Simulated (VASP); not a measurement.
Write the native input for VASP 6.6.1 that does the following.

```yaml
Task: relaxation of cell and atoms
Functional: PBEsol
Potentials_or_basis: VASP PAW PBE potentials, release 64 (La, Si, Ru_pv)
Cutoff: 600 eV
k_mesh: 12 × 12 × 12
Occupations: methfessel-paxton, width 0.1 eV
Spin: no spin polarisation
Further_INCAR_settings: ALGO = Normal; EDIFF = 1e-06; IBRION = 2; EDIFFG = -0.01; NSW = 90; ISIF = 3
```

The structure of LaSi3Ru lies in POSCAR:

```
LaSi3Ru
1.0
   -2.1327286600      2.1327286600      4.9822326100
    2.1327286600     -2.1327286600      4.9822326100
    2.1327286600      2.1327286600     -4.9822326100
La Si Ru
1 3 1
Direct
    0.9992937100      0.9992937100      0.0000000000
    0.4177275300      0.4177275300      0.0000000000
    0.2606647200      0.7606647200      0.5000000000
    0.7606647200      0.2606647200      0.5000000000
    0.6556503100      0.6556503100      0.0000000000
```

The cell is a database's computed one.

The input as run:

INCAR

```
SYSTEM = LaSi3Ru
PREC = Accurate ; ENCUT = 600
EDIFF = 1E-6 ; ISMEAR = 1
SIGMA = 0.1 ; LREAL = .False.
LASPH = .True. ; NELM = 80
ALGO = Normal ; ISIF = 3
LWAVE = .False. ; LCHARG = .False.
GGA = PS ; IBRION = 2
NSW = 90 ; EDIFFG = -0.01
KPAR = 2
```

KPOINTS

```
Automatic mesh
0
Gamma
  12 12 12
  0 0 0
```

Potentials or basis: VASP PAW PBE potentials, release 64 (La, Si, Ru_pv).

Launch:

```bash
$ cat potpaw_PBE.64/La/POTCAR potpaw_PBE.64/Si/POTCAR potpaw_PBE.64/Ru_pv/POTCAR > POTCAR
$ mpirun -np 2 vasp_std > vasp.out
```

Results of the run:

```
Relaxed volume                         : 17.71 Å³/atom
Relaxed cell                           : a = 5.788 Å, b = 5.788 Å, c = 5.788 Å, α = 137.16°, β = 137.16°, γ = 62.19°
Space group after relaxing (to 0.05 Å) : I4mm (No. 107)
Energy gained by relaxing              : 3.8 meV/atom
Ionic steps                            : 9
Pressure after relaxing                : 0.0 GPa
Largest force after relaxing           : 0.005 eV/Å
Band gap on the k mesh                 : none (metal or under the smearing width)
```

Caveat: the PAW data sets were made with another functional, which shifts forces and pressure a little.

Run time: 16 min on 2 MPI ranks on Intel(R) Xeon(R) 6975P-C (Granite Rapids), on a shared host, peak memory 0.73 GiB a rank.
